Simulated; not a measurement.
Property card for TiGeSb

The calculation used DFT PBE, scalar-relativistic, plane waves, PAW.

Plane waves to 420 eV, a k mesh through Γ of 10×10×6 on the computed 6-atom cell and Gaussian smearing (0.10 eV); no spin polarisation.

The structure is relaxed at this level of theory with its symmetry kept.

```
Ti Ge Sb
1.0
     3.72730    0.00000    0.00000
     0.00000    3.72730    0.00000
     0.00000    0.00000    8.25805
Ti Ge Sb
2 2 2
Direct
  0.50000 0.00000 0.24751
  0.00000 0.50000 0.75249
  0.00000 0.00000 0.00000
  0.50000 0.50000 0.00000
  0.50000 0.00000 0.61652
  0.00000 0.50000 0.38348
```

```
Space group                                                       : P4/nmm (No. 129)
Volume per atom                                                   : 129.0 bohr³
Formation energy from the elements' standard states (uncorrected) : -0.428 eV/atom
Kohn–Sham band gap                                                : none (metal)
Density of states at the Fermi level                              : 2.65 states/eV per cell
Löwdin character within 0.5 eV of the Fermi level                 : Ti 3d 68 %, Sb 5p 16 %, Ge 4p 11 %
Bulk modulus                                                      : 99 GPa
Its pressure derivative                                           : 4.6
Bader charges (e)                                                 : Ti (2 in the cell) 1.18, Ge (2 in the cell) -0.52, Sb (2 in the cell) -0.65
```

Spin-orbit coupling is left out, which matters for the bands of heavy elements.

Cost: 9 runs of about 10 core-minutes in all, on AMD EPYC 9R14 (Zen 4) (shared hosts).